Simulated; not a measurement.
## CaAlSiHO5: Electric field gradients

The cell is a structure deposited in the COD, its atoms then relaxed with PBE in this cell.

```yaml
crystal:
  lattice:
    - [5.68300, 0.00000, 0.00000]
    - [0.00000, 7.05500, 0.00000]
    - [0.00000, 0.00000, 8.54200]
  atoms:
    - { symbol: Ca, position: [0.02923, 0.36294, 0.66473] }
    - { symbol: Ca, position: [0.52923, 0.13706, 0.33527] }
    - { symbol: Ca, position: [0.97077, 0.86294, 0.83527] }
    - { symbol: Ca, position: [0.47077, 0.63706, 0.16473] }
    - { symbol: Al, position: [0.74356, 0.26093, 0.99537] }
    - { symbol: Al, position: [0.24356, 0.23907, 0.00463] }
    - { symbol: Al, position: [0.25644, 0.76093, 0.50463] }
    - { symbol: Al, position: [0.75644, 0.73907, 0.49537] }
    - { symbol: Si, position: [0.51222, 0.62019, 0.81048] }
    - { symbol: Si, position: [0.01222, 0.87981, 0.18952] }
    - { symbol: Si, position: [0.48778, 0.12019, 0.68952] }
    - { symbol: Si, position: [0.98778, 0.37981, 0.31048] }
    - { symbol: H, position: [0.01974, 0.52552, 0.99328] }
    - { symbol: H, position: [0.51974, 0.97448, 0.00672] }
    - { symbol: H, position: [0.98026, 0.02552, 0.50672] }
    - { symbol: H, position: [0.48026, 0.47448, 0.49328] }
    - { symbol: O, position: [0.48948, 0.42874, 0.92946] }
    - { symbol: O, position: [0.98948, 0.07126, 0.07054] }
    - { symbol: O, position: [0.51052, 0.92874, 0.57054] }
    - { symbol: O, position: [0.01052, 0.57126, 0.42946] }
    - { symbol: O, position: [0.57387, 0.78911, 0.93336] }
    - { symbol: O, position: [0.07387, 0.71089, 0.06664] }
    - { symbol: O, position: [0.42613, 0.28911, 0.56664] }
    - { symbol: O, position: [0.92613, 0.21089, 0.43336] }
    - { symbol: O, position: [0.26575, 0.64820, 0.71114] }
    - { symbol: O, position: [0.76575, 0.85180, 0.28886] }
    - { symbol: O, position: [0.73425, 0.14820, 0.78886] }
    - { symbol: O, position: [0.23425, 0.35180, 0.21114] }
    - { symbol: O, position: [0.74333, 0.61218, 0.69328] }
    - { symbol: O, position: [0.24333, 0.88782, 0.30672] }
    - { symbol: O, position: [0.25667, 0.11218, 0.80672] }
    - { symbol: O, position: [0.75667, 0.38782, 0.19328] }
    - { symbol: O, position: [0.00471, 0.39757, 0.93493] }
    - { symbol: O, position: [0.50471, 0.10243, 0.06507] }
    - { symbol: O, position: [0.99529, 0.89757, 0.56507] }
    - { symbol: O, position: [0.49529, 0.60243, 0.43493] }
```

Sites (sets of like atoms) are named by element and the number of their first atom in this list.

All values are calculated (DFT, PBE, plane waves and PAW, scalar-relativistic, 420 eV cutoff, Γ-centred 4×3×3 k-points, Fermi–Dirac smearing 0.02 eV), not measured.

V_zz is the principal component of the electric field gradient with the largest magnitude, η = (V_xx − V_yy)/V_zz and C_Q = eQV_zz/h. Directions are in the Cartesian axes of the cell vectors above, for the atom listed; none is given where the gradient is under 0.02 or η is above 0.95.

```json
{"site": "Ca", "first atom": "1", "first shell": "8 O at 2.32–2.50 Å", "V_zz (10²¹ V/m²)": "-2.69", "η": "0.14", "direction of V_zz (x, y, z)": "-0.09 0.34 0.94"}
{"site": "Al", "first atom": "5", "first shell": "6 O at 1.84–2.04 Å", "V_zz (10²¹ V/m²)": "2.46", "η": "0.93", "direction of V_zz (x, y, z)": "-0.62 0.76 -0.18"}
{"site": "Si", "first atom": "9", "first shell": "4 O at 1.63–1.70 Å", "V_zz (10²¹ V/m²)": "2.07", "η": "0.91", "direction of V_zz (x, y, z)": "-0.14 0.93 -0.35"}
{"site": "H", "first atom": "13", "first shell": "1 O at 1.03 Å; also 1 O at 1.48 Å", "V_zz (10²¹ V/m²)": "1.86", "η": "0.04", "direction of V_zz (x, y, z)": "0.07 0.89 0.46"}
{"site": "O17", "first atom": "17", "first shell": "1 Si at 1.70 Å, 2 Al at 1.95–2.04 Å; also 1 Ca at 2.49 Å", "V_zz (10²¹ V/m²)": "6.63", "η": "0.75", "direction of V_zz (x, y, z)": "0.08 0.77 -0.63"}
{"site": "O21", "first atom": "21", "first shell": "1 Si at 1.63 Å; also 1 H at 1.48 Å, 2 Ca at 2.32–2.46 Å", "V_zz (10²¹ V/m²)": "5.54", "η": "0.19", "direction of V_zz (x, y, z)": "0.20 0.75 0.63"}
{"site": "O25", "first atom": "25", "first shell": "1 Si at 1.65 Å, 1 Al at 1.94 Å, angle 123°; also 2 Ca at 2.45–2.50 Å", "V_zz (10²¹ V/m²)": "6.47", "η": "0.25", "direction of V_zz (x, y, z)": "0.68 -0.21 0.70"}
{"site": "O29", "first atom": "29", "first shell": "1 Si at 1.65 Å, 1 Al at 1.91 Å, angle 123°; also 2 Ca at 2.41–2.50 Å", "V_zz (10²¹ V/m²)": "6.24", "η": "0.44", "direction of V_zz (x, y, z)": "-0.67 -0.21 0.72"}
{"site": "O33", "first atom": "33", "first shell": "1 H at 1.03 Å, 2 Al at 1.84–1.86 Å; also 1 Ca at 2.33 Å", "V_zz (10²¹ V/m²)": "7.47", "η": "0.64", "direction of V_zz (x, y, z)": "0.08 0.94 0.33"}
```

At H V_zz points along its bond to O (within 2°). At O17 V_zz points along its shortest bond, to Si (within 3°). At O21 V_zz points along its bond to Si (within 2°).

The entry's hydrogen positions were far off; the other atoms hardly move on relaxation. Where η is near 1 the sign of V_zz means little.

The relaxation (8 steps) took 5.3 min of wall time (5.3 min of CPU time) and 0.9 GiB at its peak, on 1 thread of Arm Neoverse V2 (aarch64; 8 cores open to the job, memory cap 3.0 GiB, no GPU), a shared host with a load of 0.6 a core.
